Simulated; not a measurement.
CsLiZnS₂: what symmetry allows forces and stress to be

```
CELL_PARAMETERS angstrom
-2.00454 2.00454 7.65221
2.00454 -2.00454 7.65221
2.00454 2.00454 -7.65221
ATOMIC_POSITIONS crystal
Cs 0.00000 0.00000 0.00000
Li 0.25000 0.75000 0.50000
Zn 0.75000 0.25000 0.50000
S 0.66485 0.66485 0.00000
S 0.33515 0.33515 0.00000
```

Computed with DFT PBE, scalar-relativistic, plane waves, PAW.

Settings: cutoff 420 eV, Γ-centred mesh 10×10×10 on the computed 5-atom cell, Gaussian smearing of 0.02 eV; no spin polarisation.

This distorted cell has space group I-4m2, with 8 operations.

Task: Without a calculation: in which directions can each atom feel a force?

Result: A force must be left unchanged by every operation that keeps its atom in place, so it lies in the space that those operations leave fixed. Atoms that the group maps onto each other feel forces of one size.
```csv
atom,site symmetry,operations at the site,equivalent to atom,allowed force (Cartesian)
Cs1,-4m2,8,1,none
Li2,-4m2,8,2,none
Zn3,-4m2,8,3,none
S4,2mm.,4,4,"along (0.00, 0.00, 1.00)"
S5,2mm.,4,4,"along (0.00, 0.00, 1.00)"
```

That leaves 1 independent force component of 15. A relaxation in this cell that keeps the symmetry moves the atoms in these directions alone.

Task: And the stress tensor?

Result: It must be invariant under the point group, which leaves 2 independent components: yz, xz, xy vanish; xx = yy.

Task: Do the computed values obey this?

Result: Yes. Forces (eV/Å):
```
Cs1  0.000  0.000  0.000
Li2  0.000  0.000  0.000
Zn3  0.000  0.000  0.000
S4   0.000  0.000 -0.450
S5   0.000  0.000  0.450
```

Stress (GPa, compression positive, xx yy zz yz xz xy): 1.28 1.28 -1.67 0.00 0.00 0.00. The program imposes the same operations on density, forces and stress, so this confirms the analysis and is no independent test of the calculation.

Timing: the PBE single point behind this (5 atoms in its input) took 31 s on one thread (processor not recorded). The program was a development build.
